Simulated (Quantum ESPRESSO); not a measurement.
The system is CuI.

```
I Cu
1.0
     4.09020    0.00000    0.00000
     0.00000    4.09020    0.00000
     0.00000    0.00000    6.55146
I Cu
2 2
Direct
  0.00000 0.50000 0.74303
  0.50000 0.00000 0.25697
  0.00000 0.00000 0.00000
  0.50000 0.50000 0.00000
```

Measurements of this composition are mostly on another form, of space group No. 216.

| Property | Result |
| --- | --- |
| Program | Quantum ESPRESSO 7.5 |
| Task | single point |
| Functional | PBE |
| Potentials or basis | SSSP 1.3 efficiency PBE |
| Cutoff | 748 eV |
| Density cutoff | 5987 eV |
| k mesh | 7 × 7 × 4 |
| Occupations | fermi-dirac, width 0.05 eV |
| Spin | no spin polarisation |

On this cell: pressure 1.4 GPa; largest force 0.219 eV/Å; band gap on the k mesh 1.58 eV, direct.

The same run follows on a disturbed copy (atoms moved at random, drawn with an rms of 0.05 Å):

```
I Cu
1.0
     4.09020    0.00000    0.00000
     0.00000    4.09020    0.00000
     0.00000    0.00000    6.55146
I Cu
2 2
Direct
  0.00001 0.50492 0.74861
  0.50959 0.00354 0.26260
  0.99713 0.00996 0.00266
  0.50532 0.49484 0.99710
```

Problem. What does the disturbed cell give?

Solution. The energy moves by +2.9 meV/atom; pressure 1.5 GPa; largest force 0.400 eV/Å; band gap on the k mesh 1.58 eV, direct.

Forces in eV/Å, atoms in the order of the input:
```
I    0.110  0.074 -0.378
I   -0.131 -0.069  0.100
Cu   0.102 -0.048  0.081
Cu  -0.081  0.043  0.196
```

Stress tensor (GPa, compression positive):
```
 1.59 -0.01 -0.56
-0.01  1.20 -0.35
-0.56 -0.35  1.78
```

Caveats: spin-orbit coupling is left out, which moves the levels of the heavy elements; this functional lacks dispersion, which binds the layers, so the pressure and a relaxed spacing across them are unreliable (some runs).

Cost: of two timed runs behind this (PBE single point; inputs of 4 atoms), the shorter needed 92 s of wall time and the longer 4 min, on one thread of Arm Neoverse V1. Launch command of the longer: `OMP_NUM_THREADS=1 pw.x -in pw.in > pw.out`. The hosts were shared, so the times are rough.
